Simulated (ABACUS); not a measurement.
Crystal: SnSb (Stistaite).

```
CELL_PARAMETERS angstrom
2.15341 1.24327 3.57375
-2.15341 1.24327 3.57375
0.00000 -2.48655 3.57375
ATOMIC_POSITIONS crystal
Sb 0.50000 0.50000 0.50000
Sn 0.00000 0.00000 0.00000
```

* Program: ABACUS 3.10.1
* Task: single point
* Functional: PBE
* Potentials or basis: PseudoDojo NC SR 0.4.1 PBE standard
* Cutoff: 1361 eV
* Density cutoff: 5442 eV
* Basis: DZP LCAO (the cutoffs set its grid)
* k mesh: 8 × 8 × 8
* Occupations: fermi-dirac, width 0.05 eV
* Spin: no spin polarisation

On this cell: pressure 2.5 GPa; largest force under 0.003 eV/Å; band gap on the k mesh none (metal or under the smearing width).

The same run follows on a disturbed copy (atoms moved at random, drawn with an rms of 0.05 Å):

```
Sb Sn
1.0
     2.15341    1.24327    3.57375
    -2.15341    1.24327    3.57375
     0.00000   -2.48655    3.57375
Sb Sn
1 1
Direct
  0.50380 0.50316 0.50482
  0.00639 0.99279 0.00745
```

What changes?

The energy (extrapolated to zero smearing) moves by +0.8 meV/atom; pressure 2.6 GPa; largest force 0.087 eV/Å; band gap on the k mesh none (metal or under the smearing width).

Forces on the atoms (eV/Å):
```
Sb   0.066 -0.038 -0.043
Sn  -0.066  0.038  0.043
```

Stress tensor (GPa, compression positive):
```
 2.81  0.01 -0.01
 0.01  2.83  0.01
-0.01  0.01  2.01
```

Caveats: the atomic orbitals were generated for these runs and aren't a published set; the basis of atomic orbitals isn't converged, which shifts pressures, moduli and gaps.

Of two timed runs behind this (PBE single point; inputs of 2 atoms), the shorter took 8 s of wall time and the longer 9.1 s, on 4 MPI ranks of Intel Xeon at 2.6 GHz (Ice Lake). Launch command: `OMP_NUM_THREADS=1 mpirun -np 4 abacus > log`. The hosts were shared with other jobs, which can slow a run.
